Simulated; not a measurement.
Compressing ZrGa₃: a fit and a missing row

ZrGa₃, I4/mmm, a = 3.862 Å, c = 9.038 Å. The structure is a COD entry; whether it is the stable form wasn't checked. The program: PBEsol, PAW, 420 eV, Γ-centred 14×14×14 mesh on 4 atoms, Gaussian smearing 0.10 eV; no spin polarisation. Shape and atoms are relaxed at each volume; pressure is positive in compression.

```tsv
V (Å³/atom)	P (GPa)
14.826	?
15.332	12.87
15.837	7.85
16.343	3.60
16.848	0.00
17.353	-3.04
17.859	-5.61
18.533	-8.43
```

Take V0 = 16.848 Å³/atom, fit the third-order Birch–Murnaghan form to the other rows, and predict the missing pressure.

With the Eulerian strain f = ½[(V0/V)^(2/3) − 1] and y = P/[3f(1 + 2f)^(5/2)], the form is the line y = B0 + 1.5 B0 (B0′ − 4) f. Rows (f, y): 0.03244, 113.0; 0.02106, 112.1; 0.01025, 111.3; -0.00975, 109.2; -0.01905, 108.2; -0.03079, 107.0. Means f = 0.0006933, y = 110.13; Σ(Δf)² = 0.003004, ΣΔfΔy = 0.2888; the slope is their ratio. y = 110.1 + 96.13 f GPa, so B0 = 110.1 GPa and B0′ = 4 + 2 × (96.13)/(3 × 110.1) = 4.58. At V = 14.826, f = 0.04449, y = 114.38 and P = 18.89 GPa. The run gave 18.81 GPa, so the fit is 0.08 GPa too high, a small miss on the scale of the series.

Wall times with 4 atoms in the input, where recorded: PBEsol fixed-volume relaxation (7 runs), 1.7 to 2.3 min each on one thread of Arm Neoverse V1; PBEsol cell relaxation, 3.2 min on one thread of Arm Neoverse V2. Each time covers all that its run computed. The hosts were shared, so the times are rough. The program was a development build.
